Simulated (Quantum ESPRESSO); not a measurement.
The system is SnS2 (Berndtite-2T).

```xyz
3
Lattice="3.6390 0.0000 0.0000 -1.8195 3.1515 0.0000 0.0000 0.0000 5.8680" Properties=species:S:1:pos:R:3 pbc="T T T"
Sn   -0.0149   -0.0362    0.0265
S     1.7978    1.0480    4.3950
S     0.0082    2.1044    1.4353
```

The cell isn't the ideal one: atoms moved at random, drawn with an rms of 0.05 Å.

A run of Quantum ESPRESSO 7.5 on this cell left the log below. Logs are shortened: lines on timing, memory, paths and dates and some standing lists are left out, and cuts for length are marked.

```text
This program is part of the open-source Quantum ESPRESSO suite
     for quantum simulation of materials; please cite
[... 6 lines left out ...]
     --------------------
     sticks:   dense  smooth     PW     G-vecs:    dense   smooth      PW
     Sum        1555     769    223                80627    28447    4475

     Using Slab Decomposition

     bravais-lattice index     =            0
     lattice parameter (alat)  =       6.8767  a.u.
     unit-cell volume          =     454.1313 (a.u.)^3
     number of atoms/cell      =            3
     number of atomic types    =            2
     number of electrons       =        26.00
     number of Kohn-Sham states=           20
     kinetic-energy cutoff     =      60.0000  Ry
     charge density cutoff     =     480.0000  Ry
     scf convergence threshold =      6.0E-10
     mixing beta               =       0.5000
     number of iterations used =            8  plain     mixing
     Exchange-correlation=  SLA  PW   PBX  PBC
                           (   1   4   3   4   0   0   0)

     celldm(1)=   6.876713  celldm(2)=   0.000000  celldm(3)=   0.000000
     celldm(4)=   0.000000  celldm(5)=   0.000000  celldm(6)=   0.000000

     crystal axes: (cart. coord. in units of alat)
               a(1) = (   1.000000   0.000000   0.000000 )
               a(2) = (  -0.500000   0.866025   0.000000 )
               a(3) = (   0.000000   0.000000   1.612531 )

     reciprocal axes: (cart. coord. in units 2 pi/alat)
               b(1) = (  1.000000  0.577350 -0.000000 )
               b(2) = (  0.000000  1.154701  0.000000 )
               b(3) = (  0.000000 -0.000000  0.620143 )

     PseudoPot. # 1 for Sn read from file:
     Sn_pbe_v1.uspp.F.UPF
     Pseudo is Ultrasoft + core correction, Zval = 14.0
     Generated by new atomic code, or converted to UPF format
     Using radial grid of  891 points,  6 beta functions with:
                l(1) =   0
                l(2) =   0
                l(3) =   1
                l(4) =   1
                l(5) =   2
                l(6) =   2
     Q(r) pseudized with  6 coefficients,  rinner =    1.200   1.200   1.200
                                                       1.200   1.200

     PseudoPot. # 2 for S  read from file:
     s_pbe_v1.4.uspp.F.UPF
     Pseudo is Ultrasoft + core correction, Zval =  6.0
     Generated by new atomic code, or converted to UPF format
     Using radial grid of  907 points,  6 beta functions with:
                l(1) =   0
                l(2) =   0
                l(3) =   1
                l(4) =   1
                l(5) =   2
                l(6) =   2
     Q(r) pseudized with  8 coefficients,  rinner =    1.300   1.300   1.300
                                                       1.300   1.300

     atomic species   valence    mass     pseudopotential
     Sn               14.00   118.71000     Sn( 1.00)
     S                 6.00    32.06000     S ( 1.00)

     No symmetry found

   Cartesian axes

     site n.     atom                  positions (alat units)
         1        Sn     tau(   1) = (  -0.0041060  -0.0099385   0.0072725  )
         2        S      tau(   2) = (   0.4940390   0.2879985   1.2077437  )
         3        S      tau(   3) = (   0.0022615   0.5782841   0.3944234  )

     number of k points=   162  Fermi-Dirac smearing, width (Ry)=  0.0037

     Number of k-points >= 100: set verbosity='high' to print them.

     Dense  grid:    80627 G-vectors     FFT dimensions: (  48,  48,  80)

     Smooth grid:    28447 G-vectors     FFT dimensions: (  36,  36,  60)

     Initial potential from superposition of free atoms

     starting charge      24.9999, renormalised to      26.0000
     Starting wfcs are   17 randomized atomic wfcs +    3 random wfcs

     Self-consistent Calculation

     iteration #  1     ecut=    60.00 Ry     beta= 0.50
     Davidson diagonalization with overlap
     ethr =  1.00E-02,  avg # of iterations =  7.1

     total energy              =    -211.35374378 Ry
     estimated scf accuracy    <       0.55320619 Ry

     iteration #  2     ecut=    60.00 Ry     beta= 0.50
     Davidson diagonalization with overlap
     ethr =  2.13E-03,  avg # of iterations =  2.0

     total energy              =    -211.48841091 Ry
     estimated scf accuracy    <       0.09437949 Ry

     iteration #  3     ecut=    60.00 Ry     beta= 0.50
     Davidson diagonalization with overlap
     ethr =  3.63E-04,  avg # of iterations =  3.1
[... 50 lines left out ...]
     total energy              =    -211.51153767 Ry
     estimated scf accuracy    <       0.00000001 Ry

     iteration # 11     ecut=    60.00 Ry     beta= 0.50
     Davidson diagonalization with overlap
     ethr =  4.17E-11,  avg # of iterations =  2.9

     total energy              =    -211.51153767 Ry
     estimated scf accuracy    <          1.9E-09 Ry

     iteration # 12     ecut=    60.00 Ry     beta= 0.50
     Davidson diagonalization with overlap
     ethr =  7.37E-12,  avg # of iterations =  2.2

     End of self-consistent calculation

     Number of k-points >= 100: set verbosity='high' to print the bands.

     the Fermi energy is     7.4277 ev

!    total energy              =    -211.51153767 Ry
     estimated scf accuracy    <          2.5E-11 Ry
     smearing contrib. (-TS)   =      -0.00000000 Ry
     internal energy E=F+TS    =    -211.51153767 Ry

     The total energy is F=E-TS. E is the sum of the following terms:
     one-electron contribution =     -90.34902115 Ry
     hartree contribution      =      60.53319229 Ry
     xc contribution           =     -64.60511460 Ry
     ewald contribution        =    -117.09059420 Ry

     convergence has been achieved in  12 iterations

     Forces acting on atoms (cartesian axes, Ry/au):

     atom    1 type  1   force =     0.00367374    0.01065696   -0.03273452
     atom    2 type  2   force =     0.00178410   -0.00407903   -0.00073797
     atom    3 type  2   force =    -0.00545784   -0.00657793    0.03347249

     Total force =     0.049117     Total SCF correction =     0.000012

     Computing stress (Cartesian axis) and pressure

          total   stress  (Ry/bohr**3)                   (kbar)     P=       51.49
   0.00036031   0.00000855  -0.00003771           53.00        1.26       -5.55
   0.00000855   0.00034334  -0.00001213            1.26       50.51       -1.78
  -0.00003771  -0.00001213   0.00034649           -5.55       -1.78       50.97

=------------------------------------------------------------------------------=
   JOB DONE.
=------------------------------------------------------------------------------=
```

Question: Write the input and the command behind it.

Answer: Single point with PBE, no spin polarisation. The files as run (others can give the same):

pw.in
```
&CONTROL
  calculation = 'scf'
  prefix = 'pwscf'
  outdir = './tmp'
  pseudo_dir = './pseudo'
  tprnfor = .true.
  tstress = .true.
  disk_io = 'nowf'
/
&SYSTEM
  ibrav = 0
  nat = 3
  ntyp = 2
  ecutwfc = 60
  ecutrho = 480
  nbnd = 20
  occupations = 'smearing'
  smearing = 'fd'
  degauss = 0.00367493
/
&ELECTRONS
  conv_thr = 6d-10
  electron_maxstep = 120
  mixing_beta = 0.5
/
ATOMIC_SPECIES
Sn   118.7100 Sn_pbe_v1.uspp.F.UPF
S     32.0600 s_pbe_v1.4.uspp.F.UPF
CELL_PARAMETERS angstrom
   3.6390000000    0.0000000000    0.0000000000
  -1.8195000000    3.1514664444    0.0000000000
   0.0000000000    0.0000000000    5.8680000000
ATOMIC_POSITIONS crystal
Sn    -0.0098440000   -0.0114760000    0.0045100000
S      0.6603150000    0.3325520000    0.7489740000
S      0.3361340000    0.6677450000    0.2445990000
K_POINTS automatic
8 8 5 0 0 0
```

Potentials or basis: SSSP 1.3 efficiency PBE.
Command:
```bash
$ OMP_NUM_THREADS=1 pw.x -in pw.in > pw.out
```

Cost: a run of the PBE single point behind this (3 atoms in its input) took 4.1 min (wall time) on one thread of Arm Neoverse V1. The host was shared with other jobs.
